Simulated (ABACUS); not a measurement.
# CdS (Hawleyite) (F-43m) in ABACUS: settings compared

One crystal, CdS (Hawleyite), is run at these levels: r2SCAN, PBE; tasks: single point, relaxation of cell and atoms.

Program: ABACUS 3.10.1. These are calculated values, not measurements. Logs are shortened: lines on timing, memory, paths and dates and some standing lists are left out, and cuts for length are marked.

### 1 The structure

The structure is cubic, space group F-43m (No. 216). The conventional cell has a = 5.833 Å, b = 5.833 Å, c = 5.833 Å, α = 90.00°, β = 90.00°, γ = 90.00°. Cd (site symmetry -43m) has 4 S at 2.53 Å as nearest neighbours. S (site symmetry -43m) is surrounded by 4 Cd at 2.53 Å.

### 2 Single point, r2SCAN

The input, INPUT:

```
INPUT_PARAMETERS
suffix              CdS
calculation         scf
basis_type          lcao
pseudo_dir          ./
orbital_dir         ./
symmetry            1
dft_functional      MGGA_X_R2SCAN+MGGA_C_R2SCAN
ecutwfc             103
pseudo_rcut         10
nspin               1
nbands              23
ks_solver           genelpa
smearing_method     fd
smearing_sigma      0.00367493
scf_thr             1e-07
scf_nmax            100
mixing_type         broyden
mixing_beta         0.7
cal_force           1
cal_stress          1
mixing_tau          1
out_mul             1
out_chg             1
out_pot             2
out_elf             1
```

The input, STRU:

```
ATOMIC_SPECIES
Cd 112.4140 Cd_ONCV_PBE-1.2.upf
S 32.0600 S_ONCV_PBE-1.2.upf

NUMERICAL_ORBITAL
Cd_confined-atom_7au_3s2p2d1f.orb
S_confined-atom_7au_2s2p1d.orb

LATTICE_CONSTANT
7.7942771716

LATTICE_VECTORS
0.0000000000 0.7071067812 0.7071067812
0.7071067812 0.0000000000 0.7071067812
0.7071067812 0.7071067812 0.0000000000

ATOMIC_POSITIONS
Cartesian

Cd
0.0
1
0.0000000000 0.0000000000 0.0000000000 1 1 1

S
0.0
1
1.0606601718 1.0606601718 1.0606601718 1 1 1
```

The input, KPT:

```
K_POINTS
0
Gamma
6 6 6 0 0 0
```

Potentials or basis: SG15 ONCV 1.2 PBE, DZP LCAO (the cutoffs set its grid).

The run is started by

```bash
OMP_NUM_THREADS=1 mpirun -np 4 abacus > log
```

running log:

```text
ABACUS v3.10.1

               Atomic-orbital Based Ab-initio Computation at UStc

 ------------------------------------------------------------------------------------

 READING GENERAL INFORMATION
                           global_out_dir = OUT.CdS/
                           global_in_card = INPUT
                               pseudo_dir = ./
                              orbital_dir = ./
                                    DSIZE = 4
                                    GSIZE = 1

 READING UNITCELL INFORMATION
                                    ntype = 2
                  lattice constant (Bohr) = 7.79428
              lattice constant (Angstrom) = 4.12455

 READING ATOM TYPE 1
                               atom label = Cd
                      L=0, number of zeta = 3
                      L=1, number of zeta = 2
                      L=2, number of zeta = 2
                      L=3, number of zeta = 1
             number of atom for this type = 1

 READING ATOM TYPE 2
                               atom label = S
                      L=0, number of zeta = 2
                      L=1, number of zeta = 2
                      L=2, number of zeta = 1
             number of atom for this type = 1

                        TOTAL ATOM NUMBER = 2
CARTESIAN COORDINATES ( UNIT =       7.794277171600 Bohr ).
    atom                   x                   y                   z     mag                  vx                  vy                  vz
tauc_Cd1            0.0000000000        0.0000000000        0.0000000000  0.0000        0.0000000000        0.0000000000        0.0000000000
tauc_S1            1.0606601718        1.0606601718        1.0606601718  0.0000        0.0000000000        0.0000000000        0.0000000000

                          Volume (Bohr^3) = 334.821
                             Volume (A^3) = 49.6153

 Lattice vectors: (Cartesian coordinate: in unit of a_0)
                   +0           +0.707107           +0.707107
            +0.707107                  +0           +0.707107
            +0.707107           +0.707107                  +0
 Reciprocal vectors: (Cartesian coordinate: in unit of 2 pi/a_0)
            -0.707107           +0.707107           +0.707107
            +0.707107           -0.707107           +0.707107
            +0.707107           +0.707107           -0.707107
 The esolver type has been set to : ksdft_lcao

                PAO radial cut off (Bohr) = 10

 Read in pseudopotential file is Cd_ONCV_PBE-1.2.upf
                     pseudopotential type = NC
          exchange-correlation functional = PBE
                 nonlocal core correction = 0
                        valence electrons = 20
                                     lmax = 2
                           number of zeta = 0
                     number of projectors = 6
                           L of projector = 0
                           L of projector = 0
                           L of projector = 1
                           L of projector = 1
                           L of projector = 2
                           L of projector = 2
 XC functional updated to : MGGA_X_R2SCAN+MGGA_C_R2SCAN
          exchange-correlation functional = MGGA_X_R2SCAN+MGGA_C_R2SCAN
                PAO radial cut off (Bohr) = 10

 Read in pseudopotential file is S_ONCV_PBE-1.2.upf
                     pseudopotential type = NC
          exchange-correlation functional = PBE
                 nonlocal core correction = 0
                        valence electrons = 6
                                     lmax = 1
                           number of zeta = 0
                     number of projectors = 4
                           L of projector = 0
                           L of projector = 0
                           L of projector = 1
                           L of projector = 1
 XC functional updated to : MGGA_X_R2SCAN+MGGA_C_R2SCAN
          exchange-correlation functional = MGGA_X_R2SCAN+MGGA_C_R2SCAN
     initial pseudo atomic orbital number = 0

 SETUP THE ELECTRONS NUMBER
            electron number of element Cd = 20
      total electron number of element Cd = 20
             electron number of element S = 6
       total electron number of element S = 6
            AUTOSET number of electrons:  = 26
                           occupied bands = 13
                                   NLOCAL = 39
                                   NBANDS = 23
                                   NBANDS = 23
                                   NLOCAL = 39

%%%%%%%%%%%%%%%%%%%%%%%%%%%%%%%%%%%%%%%%%%%%%%%%%%%%%%%%%%%%%%%%%%%%%%%%%%%%%%%%%%%%%%%%%%%%%%%%%%%%%%%%%%
 Warning: the number of valence electrons in pseudopotential > 12 for Cd: [Kr] 4d10 5s2
 Pseudopotentials with additional electrons can yield (more) accurate outcomes, but may be less efficient.
 If you're confident that your chosen pseudopotential is appropriate, you can safely ignore this warning.
%%%%%%%%%%%%%%%%%%%%%%%%%%%%%%%%%%%%%%%%%%%%%%%%%%%%%%%%%%%%%%%%%%%%%%%%%%%%%%%%%%%%%%%%%%%%%%%%%%%%%%%%%%

 SETUP THE PLANE WAVE BASIS
 energy cutoff for charge/potential (unit:Ry) = 412
            fft grid for charge/potential = [ 54, 54, 54 ]
                        fft grid division = [ 2, 2, 2 ]
        big fft grid for charge/potential = [ 27, 27, 27 ]
                                     nbxx = 5103
                                     nrxx = 40824

[... 43 lines left out ...]
                                  BRAVAIS = FACE CENTERED CUBIC
                       LATTICE CONSTANT A = 1.41421
Original cell was already a primitive cell.
                        ROTATION MATRICES = 48
              PURE POINT GROUP OPERATIONS = 24
                   SPACE GROUP OPERATIONS = 24
                                       C2 = 3
                                       C3 = 8
                                       C4 = 0
                                       C6 = 0
                                       S1 = 6
                                       S3 = 0
                                       S4 = 6
                                       S6 = 0
                              POINT GROUP = T_d
                                       C2 = 3
                                       C3 = 8
                                       C4 = 0
                                       C6 = 0
                                       S1 = 6
                                       S3 = 0
                                       S4 = 6
                                       S6 = 0
               POINT GROUP IN SPACE GROUP = T_d

 SETUP K-POINTS
                                    nspin = 1
                   Input type of k points = Monkhorst-Pack(Gamma)
                                   nkstot = 216
                       right hand lattice = 1
(for reciprocal lattice: )
                             BRAVAIS TYPE = 2
                     BRAVAIS LATTICE NAME = 02. Cubic I (body-centered)
                                    ibrav = 2
                       right hand lattice = 1
(for k-lattice: )
                             BRAVAIS TYPE = 2
                     BRAVAIS LATTICE NAME = 02. Cubic I (body-centered)
                                    ibrav = 2
                       right hand lattice = 1
                        ROTATION MATRICES = 48
                               nkstot_ibz = 16
K-POINTS REDUCTION ACCORDING TO SYMMETRY
     IBZ    DIRECT_X    DIRECT_Y    DIRECT_Z  WEIGHT  ibz2bz
       1  0.00000000  0.00000000  0.00000000  0.0046       0
       2  0.16666667  0.16666667  0.16666667  0.0370       1
       3  0.33333333  0.33333333  0.33333333  0.0370       2
       4  0.50000000  0.50000000  0.50000000  0.0185       3
       5  0.16666667  0.16666667  0.00000000  0.0278       7
       6  0.33333333  0.33333333  0.16666667  0.1111       8
[... 8 lines left out ...]
      15  0.50000000  0.33333333 -0.33333333  0.1111      52
      16  0.50000000  0.33333333 -0.16666667  0.0556      58

                               nkstot now = 16
[... K-POINTS DIRECT COORDINATES: 16 rows ...]

           k-point number in this process = 16
       minimum distributed K point number = 16
[... stars of the k points ...]

[... K-POINTS CARTESIAN COORDINATES: 16 rows ...]

[... K-POINTS DIRECT COORDINATES: 16 rows ...]

 SETUP PLANE WAVES FOR WAVE FUNCTIONS
     energy cutoff for wavefunc (unit:Ry) = 103
              fft grid for wave functions = [ 54, 54, 54 ]
                    number of plane waves = 7391
                         number of sticks = 499

 PARALLEL PW FOR WAVE FUNCTIONS
     PROC   COLUMNS(POT)             PW
        1            125           1849
        2            125           1849
        3            124           1845
        4            125           1848
 --------------- sum -------------------
        4            499           7391

 SET NONLOCAL PSEUDOPOTENTIAL PROJECTORS
 SET NONLOCAL PSEUDOPOTENTIAL PROJECTORS
 max number of nonlocal projetors among all species is 6

 -------------------------------------------
 SELF-CONSISTENT
 -------------------------------------------

 SETUP SEARCHING RADIUS FOR PROGRAM TO SEARCH ADJACENT ATOMS
                  longest orb rcut (Bohr) = 7
   longest nonlocal projector rcut (Bohr) = 3.1
                     search radius (Bohr) = 20.2
              searching radius is (Bohr)) = 20.2
         searching radius unit is (Bohr)) = 7.79
                         PeriodicBoundary = 1
                        Radius(unit:lat0) = 2.59
                                   glayer = [ 5, 5, 5 ]
                             glayer_minus = [ 4, 4, 4 ]

Find the coordinate range of the input atom(unit:lat0).
                                  min_tau = [ -5.66, -5.66, -5.66 ]
                                  max_tau = [ 6.72, 6.72, 6.72 ]
                                BoxNumber = [ 9, 9, 9 ]

 SETUP EXTENDED REAL SPACE GRID FOR GRID INTEGRATION
                          real space grid = [ 54, 54, 54 ]
                 big cell numbers in grid = [ 27, 27, 27 ]
             meshcell numbers in big cell = [ 2, 2, 2 ]
                        extended fft grid = [ 30, 30, 30 ]
                dimension of extened grid = [ 88, 88, 88 ]
                            UnitCellTotal = 125
              Atom number in sub-FFT-grid = 2
    Local orbitals number in sub-FFT-grid = 39
                                ParaV.nnr = 29598
                                 init_chg = atomic

 LCAO ALGORITHM --------------- ION=   1  ELEC=   1--------------------------------

 Density error is 0.0496463222376
----------------------------------------------------------
     Energy           Rydberg                 eV
----------------------------------------------------------
 E_KohnSham     -331.3373571289      -4508.0760172145
 E_Harris       -333.7993954610      -4541.5737672243
 E_Fermi        0.5577550727         7.5886470773
----------------------------------------------------------
[... 91 lines left out ...]
 Density error is 2.06044842512e-08
----------------------------------------------------------
     Energy           Rydberg                 eV
----------------------------------------------------------
 E_KohnSham     -331.4102523249      -4509.0678072366
 E_KS(sigma->0) -331.4102523248      -4509.0678072347
 E_Harris       -331.4102527731      -4509.0678133349
 E_band         -37.8063380476       -514.3816179615
 E_one_elec     -207.0638225134      -2817.2478358432
 E_Hartree      106.7959494997       1453.0334365159
 E_xc           -32.3299208240       -439.8711390955
 E_Ewald        -198.8124584869      -2704.9822688099
 E_entropy(-TS) -0.0000000003        -0.0000000039
 E_descf        0.0000000000         0.0000000000
 E_exx          0.0000000000         0.0000000000
 E_Fermi        0.6109913188         8.3129633639
----------------------------------------------------------

 charge density convergence is achieved
 final etot is -4509.0678072 eV
 EFERMI = 8.3129633639 eV
The vacuum level is 11.490591977 eV

 STATE ENERGY(eV) AND OCCUPATIONS    NSPIN == 1
 1/16 kpoint (Cartesian) = 0.0000 0.0000 0.0000 (1493 pws)
       1       -96.8575     0.00925926
       2       -56.8808     0.00925926
       3       -56.8808     0.00925926
       4       -56.8808     0.00925926
       5       -5.49051     0.00925926
       6      -0.570504     0.00925926
[... 140 lines left out ...]
      22        25.4488        0.00000
      23        26.3606        0.00000

[... levels at 10 further k points ...]

 correction force for each atom along direction 1 is -0.0252785
 correction force for each atom along direction 2 is -0.0169354
 correction force for each atom along direction 3 is -0.0294376
------------------------------------------------------------------------------------------
 TOTAL-FORCE (eV/Angstrom)
------------------------------------------------------------------------------------------
                       Cd1         0.0000000000         0.0000000000         0.0000000000
                        S1         0.0000000000         0.0000000000         0.0000000000
------------------------------------------------------------------------------------------

----------------------------------------------------------------
 TOTAL-STRESS (KBAR)
----------------------------------------------------------------
        19.2717925097        -0.0000000000        -0.0000000000
        -0.0000000000        19.2717925097         0.0000000000
        -0.0000000000         0.0000000000        19.2717925097
----------------------------------------------------------------
 TOTAL-PRESSURE: 19.271793 KBAR

 --------------------------------------------
 !FINAL_ETOT_IS -4509.0678072366135893 eV
 --------------------------------------------
```

It took 18 s on 4 MPI ranks of Intel Xeon Platinum 8488C (Sapphire Rapids), shared host; peak memory 0.44 GiB.

Results:

```yaml
Free_energy: -4509.0678 eV
Pressure: 1.9 GPa
Band_gap_on_the_k_mesh: 1.58 eV, direct
Mulliken_charges: Cd +0.53; S -0.53 e
```

Caveat: the atomic orbitals were generated for these runs and aren't a published set; Mulliken charges move with the basis; the potentials were made for another functional, which shifts forces and pressure; the basis of atomic orbitals isn't converged, which shifts pressures, moduli and gaps.

### 3 Relaxation of cell and atoms, r2SCAN

INPUT: that of step 2 with these lines changed.

```diff
@@ -2,3 +2,3 @@
 suffix              CdS
-calculation         scf
+calculation         cell-relax
 basis_type          lcao
@@ -11,3 +11,3 @@
 nspin               1
-nbands              23
+nbands              17
 ks_solver           genelpa
@@ -23,4 +23,6 @@
 out_mul             1
-out_chg             1
-out_pot             2
-out_elf             1
+relax_nmax          60
+force_thr_ev        0.02
+relax_method        cg
+out_stru            1
+stress_thr          0.2
```

STRU is that of step 2.

KPT is that of step 2.

Potentials or basis: SG15 ONCV 1.2 PBE, DZP LCAO (the cutoffs set its grid).

The run is started by

```bash
OMP_NUM_THREADS=1 mpirun -np 4 abacus > log
```

Wall time 44 s (4 MPI ranks of Intel Xeon Platinum 8488C (Sapphire Rapids), shared host); peak memory 0.52 GiB.

Results (log left out):

```yaml
Free_energy: -4509.0763 eV
Relaxed_volume: 25.53 Å³/atom
Relaxed_cell: a = 4.164 Å, b = 4.164 Å, c = 4.164 Å, α = 60.00°, β = 60.00°, γ = 60.00°
Space_group_after_relaxing_to_0.05_Å: F-43m (No. 216)
Energy_gained_by_relaxing: 4.2 meV/atom
Ionic_steps: 3
Pressure_after_relaxing: 0.0 GPa
Mulliken_charges: Cd +0.56; S -0.56 e
```

The path:
```
step  energy change (eV)  largest force (eV/Å)  pressure (GPa)  volume (Å³)
   1              0.0000                0.0000            1.93        49.62
   2             -0.0061                0.0000           -0.95        51.87
   3             -0.0085                0.0000            0.00        51.07
```

Final structure:
```
Cd S
1.0
     0.00000    2.94464    2.94464
     2.94464    0.00000    2.94464
     2.94464    2.94464    0.00000
Cd S
1 1
Direct
  0.00000 0.00000 0.00000
  0.75000 0.75000 0.75000
```

Caveat: the atomic orbitals were generated for these runs and aren't a published set; Mulliken charges move with the basis; the potentials were made for another functional, which shifts forces and pressure; the basis of atomic orbitals isn't converged, which shifts pressures, moduli and gaps. Zero-point motion and thermal expansion aren't in these numbers.

(Part 1 of 2 ends here.)
